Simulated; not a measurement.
SrC2: how the free axis answers a strain

SrC2, I4/mmm, a = 4.123 Å, c = 6.806 Å. The structure is a COD entry; whether it is the stable form wasn't checked. The program: PBE, PAW, 420 eV, Γ-centred 8×8×4 mesh on 6 atoms, Gaussian smearing 0.02 eV; no spin polarisation. Series: biaxial strain in the a-b plane, c and atoms relaxed; x is the strain in per cent. y is the change of c in per cent of 6.806 Å.

```
x (%) y (%)
 -6.0      ?
 -4.0   0.78
 -2.0   0.38
  0.0   0.00
  2.0  -0.37
  4.0  -0.72
  6.0  -1.06
```

Question: Fit y = c1 x + c2 x² to the other rows, say what c1 measures, and predict the missing y.

Answer: Least squares on the rows shown. y = −0.1875 x + 0.001820 x². With no stress along c, c1 = −2C13/C33 = -0.188. At x = -6.0 the fit asked for gives 1.19 %. The run gave 1.20 %, so the fit is 0.01 % too low, a small miss on the scale of the series.

Time and hardware: 14 of the runs behind this (inputs of 6 atoms) took 5.6 to 23 s of wall time each (median 13 s), on one thread (processor not recorded). The program was a development build.
